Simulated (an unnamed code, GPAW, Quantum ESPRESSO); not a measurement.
## Ni3Pt: 3 runs at one level of theory

```
CELL_PARAMETERS angstrom
3.62457 0.00000 0.00000
0.00000 3.62457 0.00000
0.00000 0.00000 3.62457
ATOMIC_POSITIONS crystal
Pt 0.00000 0.00000 0.00000
Ni 0.50000 0.50000 0.00000
Ni 0.00000 0.50000 0.50000
Ni 0.50000 0.00000 0.50000
```

The cell comes from a database or a generator and needn't be the stable form of this composition.

Alike in all runs: task single point; functional PBEsol; k mesh 7 × 7 × 7; occupations fermi-dirac, width 0.05 eV; collinear spin, ferromagnetic start; no spin-orbit coupling. Pressure is positive in compression and, in plane waves, holds the error of the finite cutoff.

```tsv
program and potentials	plane-wave cutoff (eV)	notes	pressure (GPa)	net moment per atom (μB)
GPAW, PAW data sets generated for this functional	600	16 valence electrons an atom on average; this data set often lies off other programs	-3.13	0.52
unnamed code, all-electron LAPW, scalar-relativistic	-	-	-5.04	0.52
Quantum ESPRESSO, GBRV 1.5 PBEsol	612	17.5 valence electrons an atom on average	-5.31	0.54
```

The pressure spans -5.31 (Quantum ESPRESSO, GBRV 1.5 PBEsol) to -3.13 GPa (GPAW, PAW data sets generated for this functional), with all-electron results at -5.04. The net moment per atom spans 0.52 (GPAW, PAW data sets generated for this functional) to 0.54 μB (Quantum ESPRESSO, GBRV 1.5 PBEsol), with all-electron results at 0.52. The state is the one that the start led to, which needn't be the lowest.

Differences between rows come from potentials, basis sets and numerical settings, since the functional is the same but for its coding. Runs on potential files found faulty are left out.

Wall-clock times with 4 atoms in the input: PBEsol single point in the unnamed code, 14 s on 4 threads of Intel Xeon Platinum 8488C (Sapphire Rapids). The times give a sense of scale. The hosts were shared, so the times are rough. The unnamed code was a development build. The version of Quantum ESPRESSO was 7.5.
